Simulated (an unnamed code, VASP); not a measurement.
## HfH2 in VASP and in the unnamed code

```
Hf H
1.0
    -1.73900    1.73900    2.18050
     1.73900   -1.73900    2.18050
     1.73900    1.73900   -2.18050
Hf H
1 2
Direct
  0.00000 0.00000 0.00000
  0.75000 0.25000 0.50000
  0.25000 0.75000 0.50000
```

Alike in both runs: task single point; functional PBE; k mesh 12 × 12 × 12; occupations fermi-dirac, width 0.03 eV; no spin polarisation.

|  | VASP | unnamed code |
| --- | --- | --- |
| version | VASP 6.6.1 | unnamed code |
| potentials or method | VASP PAW PBE potentials, release 64 (Hf_pv, H), cutoff 520 eV | all-electron LAPW, scalar-relativistic |

```tsv
	VASP	unnamed code	unnamed code less VASP
pressure (GPa)	-1.3	-0.5	+0.80
largest component of the traceless stress (GPa)	0.85	0.91	+0.057
```

The unnamed code ran all-electron here, so the differences hold the error of VASP's frozen core and of both bases.

Spin-orbit coupling is left out, which matters for the levels of Hf.
